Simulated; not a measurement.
input.yaml

```yaml
crystal:
  lattice:
    - [3.2407981485, 0.0, 0.0]
    - [-1.6203990742, 2.8066135252, 0.0]
    - [0.0, 0.0, 32.3921055803]
  atoms:
    - { symbol: Cl, position: [0.6666666667, 0.3333333333, 0.4503832831] }
    - { symbol: Ti, position: [0.0, 0.0, 0.5] }
    - { symbol: Cl, position: [0.3333333333, 0.6666666667, 0.5496167169] }
  periodic: [true, true, false]
basis:
  ecutwfc: 420
kpoints:
  mp_grid: { grid: [15, 15, 1] }
  band_path:
    path:
      - [0, 0, 0]
      - [0.5, 0, 0]
      - [0.333333333333, 0.333333333333, 0]
      - [0, 0, 0]
    npoints: 8
hamiltonian:
  xc: pbe
  dispersion: d3bj
scf:
  occupations: { method: gaussian, width: 0.1 }
output:
  forces: true
  stress: true
  eigenvalues: true
efield:
  axis: 3
  amplitude: -0.2
```

It can be run as
```bash
dft run input.yaml --threads 2 --pin off --backend cpu --events-out ev --progress --plain --runs-dir out  # memory cap (--max-ram) not shown
```

Computed with DFT PBE+D3(BJ), scalar-relativistic, plane waves, PAW.

Part of what the program printed, abridged (final results; tables in files aren't shown):

```
SCF 1 converged in 10 iterations: F = -4663.665883 eV  dr2 = 9.11e-9
efield: sawtooth ramp at fractional position 0.7809 (kept from the solve that this one continues, or follows in the run), width 0.4383; the density the first Hamiltonian is built on has a dipole p = -0.048 e·Å; `efield.dipole_correction` is off, so that where the cell repeats along the axis the dipole's images put a field D = -2.95e-2 V/Å through it; the planar-averaged density in the ramp window peaks in size at 1.2e-6 e/Å³
SCF converged after 10 iterations
Free energy (F): -4663.665883 eV
Harris-Foulkes:  -4663.665883 eV  (|F-HF|=1.87e-9)
Internal energy: -4663.654871 eV  (E = F + TS)
E sigma→0 (E₀):  -4663.660377 eV
Entropy (-TS):   -0.011012 eV (-3.671 meV/atom)
Fermi energy:    -4.104863 eV
Dipole field:    D = -0.029462 V/Å  (p = -0.047970 e·Å, saw-weighted)
Work function:   not extracted (applied field tilts the vacuum); planar V_es + V_field profile in the machine report
Levels:          The Fermi level and band energies are counted from a zero that moves with the ramp; work functions are not
--- Per-component energies (eV) ---
  E_band       = -563.863177
  E_kinetic    = 597.581532
  E_local      = -45902.341483  (includes V_loc(G=0)·N_el)
  E_nonlocal   = 66.573686
  E_hartree    = 22603.500798
  E_xc         = -312.586896
  E_vxc        = -367.314100  (∫ρ·V_xc dr)
  E_paw        = -2366.770216  (= ΣΔE_a)
  E_vpaw       = -165.351181  (= ΣTr[D̂ρ^β])
  E_aug_tail   = 0.000293  (compensation charges beyond the density's cutoff)
  E_efield     = -0.009594  (sawtooth field / dipole correction)
  E_vefield    = -0.009594  (∫n·V_field dr)
  E_ewald      = 20651.140279
  E_disp       = -0.743271  (pairwise vdW)
  E_smearing   = -0.011012  (= −TS)
--- Forces (eV/Å), atoms counted from 1 ---
  atom   1  Cl     0.00000000     0.00000000     0.02460103
  atom   2  Ti     0.00000000     0.00000000    -0.05156612
  atom   3  Cl     0.00000000     0.00000000     0.02696010
--- 2D stress c σ (N/m, compression-positive) ---
        0.017753       0.000000       0.000000
        0.000000       0.017753       0.000000
        0.000000       0.000000       0.000000
  P = ½ c Tr σ = 0.0178 N/m
--- Band table (eV; the first three rows and the last of 27) ---
  k-point 0: bands = ["-61.8036", "-38.1013", "-38.0211", "-38.0211", "-22.1464", "-21.6180", "-11.4537", "-9.3991", "-8.5740", "-8.5740", "-7.5188", "-7.5188", "-4.6079", "-3.9794", "-3.9794", "-2.5543", "-2.5543"]
  k-point 1: bands = ["-61.8026", "-38.0991", "-38.0306", "-38.0232", "-22.1047", "-21.5964", "-11.3958", "-9.4846", "-8.6110", "-8.5849", "-7.7828", "-7.5889", "-4.5656", "-4.0043", "-3.9124", "-2.6074", "-2.5394"]
  k-point 2: bands = ["-61.7997", "-38.0930", "-38.0575", "-38.0292", "-21.9845", "-21.5339", "-11.2299", "-9.7169", "-8.7251", "-8.6210", "-8.4392", "-7.7676", "-4.5303", "-4.0148", "-3.7365", "-2.6687", "-2.4919"]
  k-point 26: bands = ["-61.7769", "-38.1706", "-38.1705", "-38.0448", "-20.9671", "-20.8906", "-10.7744", "-10.7698", "-10.7030", "-9.9906", "-9.6992", "-9.6135", "-3.6205", "-3.6131", "-2.9805", "-1.9412", "-1.9368"]
```

The calculation finished and met its thresholds.

The PBE+D3(BJ) single point behind this (3 atoms in its input) took 16 s of wall time on 2 threads (processor not recorded). The program was a development build.
